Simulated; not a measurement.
SO2 on a (100) slab of ZnO (P6_3mc (No. 186)), 6 planes, outer planes ZnO (top) and ZnO (bottom), 1 a cell of 34.2 Å², relaxed and still whole (its atoms last):

```yaml
crystal:
  lattice:
    - [6.50949, 0.00000, 0.00000]
    - [0.00000, 5.25642, 0.00000]
    - [0.00000, 0.00000, 26.27535]
  atoms:
    - { symbol: Zn, position: [0.50000, 0.99838, 0.30447] }
    - { symbol: Zn, position: [0.00000, 0.99838, 0.30447] }
    - { symbol: O, position: [0.50000, 0.61952, 0.30447] }
    - { symbol: O, position: [0.00000, 0.61952, 0.30447] }
    - { symbol: Zn, position: [0.75000, 0.49838, 0.34023] }
    - { symbol: Zn, position: [0.25000, 0.49838, 0.34023] }
    - { symbol: O, position: [0.75000, 0.11952, 0.34023] }
    - { symbol: O, position: [0.25000, 0.11952, 0.34023] }
    - { symbol: Zn, position: [0.75000, 0.99838, 0.41174] }
    - { symbol: Zn, position: [0.25000, 0.99838, 0.41174] }
    - { symbol: O, position: [0.75000, 0.61952, 0.41174] }
    - { symbol: O, position: [0.25000, 0.61952, 0.41174] }
    - { symbol: Zn, position: [0.99894, 0.49781, 0.44652] }
    - { symbol: Zn, position: [0.50102, 0.49907, 0.44602] }
    - { symbol: O, position: [0.99920, 0.11867, 0.44733] }
    - { symbol: O, position: [0.50069, 0.12105, 0.44581] }
    - { symbol: Zn, position: [0.00949, 0.00072, 0.52126] }
    - { symbol: Zn, position: [0.49107, 0.99937, 0.51808] }
    - { symbol: O, position: [0.99970, 0.62190, 0.51974] }
    - { symbol: O, position: [0.50155, 0.62251, 0.51861] }
    - { symbol: Zn, position: [0.25204, 0.47400, 0.54574] }
    - { symbol: Zn, position: [0.75071, 0.51310, 0.55368] }
    - { symbol: O, position: [0.25421, 0.12153, 0.55272] }
    - { symbol: O, position: [0.74654, 0.11073, 0.55230] }
    - { symbol: O, position: [0.70245, 0.40780, 0.62486] }
    - { symbol: S, position: [0.72889, 0.11690, 0.62387] }
    - { symbol: O, position: [0.93549, 0.03639, 0.63832] }
```

Computed with DFT PBE+D3(BJ), scalar-relativistic, plane waves, PAW. Cutoff 420 eV; k points 3×3×1 on the computed 27-atom cell (Γ-centred); Gaussian smearing, width 0.05 eV; no spin polarisation. The cell repeats along c with a dipole correction in the vacuum.

It binds with 1.10 eV a molecule against the clean slab and the free molecule (no zero-point or thermal terms); its shortest contact is S–O 1.88 Å. Take first-order desorption with no barrier to adsorption, no reaction on the face and an assumed prefactor of 10^13 s⁻¹.

(1) How long does a molecule stay at 573 K?

(2) Where does its peak lie in a desorption experiment heated at 5 K/s?

(3) Is this physisorption or chemisorption?

The clean reference is an ideal cut relaxed in this small cell. Real faces with dangling bonds reconstruct or are passivated, and a lower clean face would weaken the binding, shorten τ and lower T_p.

The molecule may also break up before it leaves, which wasn't tried.

Results:

(1) τ = ν⁻¹·exp(E/k_BT) with k_BT = 0.0494 eV: E/k_BT = 22.3, so τ ≈ 5×10^-4 s. At about one hit a site a second (10⁻⁶ mbar) the coverage is near τ × 1 s⁻¹, so a layer needs roughly 2×10^-3 mbar.

(2) The peak obeys E/(k_B·T_p²) = (ν/β)·exp(−E/k_BT_p). Solving gives T_p ≈ 413 K (E/k_BT_p = 30.9). An error of 0.1 eV in E moves it by about 38 K, and larger molecules have larger prefactors, which lowers it.

(3) The tightest contact, O–Zn 1.98 Å, is 1.05 times the sum of covalent radii, and deformation and lateral interaction add up to +0.71 eV. This is chemisorption.

Wall times, where recorded: PBE+D3(BJ) cell relaxation (4 atoms), 8.5 s on 8 threads; PBE+D3(BJ) single point (3 runs, 3 to 27 atoms), 3.2 to 47 s each on 4 threads; PBE+D3(BJ) relaxation (3 runs, 24 to 27 atoms), 73 s to 19 min each on 4 threads. They ran on AMD EPYC 7R43 (Zen 3) or Arm Neoverse V1. Launch command of the longest: `dft run input.yaml --threads 4 --pin off --max-ram 10240MiB --backend cpu --events-out ev --progress --plain --runs-dir out`. This isn't a like-for-like benchmark. The hosts were shared with other jobs. The program was a development build.
